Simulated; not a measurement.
I need cell relaxations under several functionals of BaLiF3, space group Pm-3m. Use the DFT code, driven from Python. Settings (first run): PBEsol, PAW, cutoff 463 eV, 6×6×6 k-points, cold smearing of 0.05 eV.

```
Ba Li F
1.0
     3.98858    0.00000    0.00000
     0.00000    3.98858    0.00000
     0.00000    0.00000    3.98858
Ba Li F
1 1 3
Direct
  0.00000 0.00000 0.00000
  0.50000 0.50000 0.50000
  0.00000 0.50000 0.50000
  0.50000 0.50000 0.00000
  0.50000 0.00000 0.50000
```

`balif3_lattice.py`:
```python
"""Relaxed cell of BaLiF3 under several functionals."""

import dft as az
import numpy as np

def edges_and_angles(cell):
    cell = np.asarray(cell)
    a, b, c = np.linalg.norm(cell, axis=1)
    cosines = cell[1] @ cell[2] / (b * c), cell[0] @ cell[2] / (a * c), cell[0] @ cell[1] / (a * b)
    return (a, b, c, *np.degrees(np.arccos(cosines)))

crystal = (
    az.Lattice.from_parameters(3.988582, 3.988582, 3.988582, alpha=90.0, beta=90.0, gamma=90.0)
    .atom("Ba", (0.0, 0.0, 0.0))
    .atom("Li", (0.5, 0.5, 0.5))
    .atom("F", (0.0, 0.5, 0.5))
    .atom("F", (0.5, 0.5, 0.0))
    .atom("F", (0.5, 0.0, 0.5))
)

calculation = (
    crystal.calculation()
    .kpoints(6, center="gamma")
    .occupations("cold", width=50 * az.meV)
    .basis(34 * az.Ry)
    .relax(cell=True, max_steps=60)
)

levels = [("pbesol", "none"), ("blyp", "d3bj"), ("pbesol", "d3bj")]
print("level            a       b       c    alpha   beta  gamma  V/atom  steps")
for name, dispersion in levels:
    seen = []
    run = calculation.functional(name, dispersion=dispersion).session().plan()
    outcome = run.execute(on_event=lambda e: seen.append(e) if e["event"] == "relax_step" else None)
    cell = outcome.lattice.cell_ang
    label = name if dispersion == "none" else f"{name}+{dispersion}"
    print("{:13s} {:7.4f} {:7.4f} {:7.4f} {:6.2f} {:6.2f} {:6.2f}".format(label, *edges_and_angles(cell)), f"{abs(np.linalg.det(cell)) / len(outcome.lattice.sites):7.3f} {len(seen):5d}")
```

Output of `python balif3_lattice.py`:
```text
level            a       b       c    alpha   beta  gamma  V/atom  steps
pbesol         3.9588  3.9588  3.9588  90.00  90.00  90.00  12.408     4
blyp+d3bj      3.9943  3.9943  3.9943  90.00  90.00  90.00  12.745     3
pbesol+d3bj    3.9206  3.9206  3.9206  90.00  90.00  90.00  12.053     4
```

From smallest to largest: PBEsol+D3BJ (12.05 Å³ an atom, -5.0 % against the start), PBEsol (12.41 Å³ an atom, -2.2 % against the start) and BLYP+D3BJ (12.75 Å³ an atom, +0.4 % against the start). The spread is 5.7 % in volume.

Reading the output:
- Forces vanish by symmetry, so the ions can't move, and the end may be a saddle.
- The structure comes from a database of computed cells and needn't be a stable or known phase.
- Hardware and time: 19 s on 1 thread of Intel(R) Xeon(R) Processor @ 2.30GHz (shared host), peak memory 0.57 GiB.
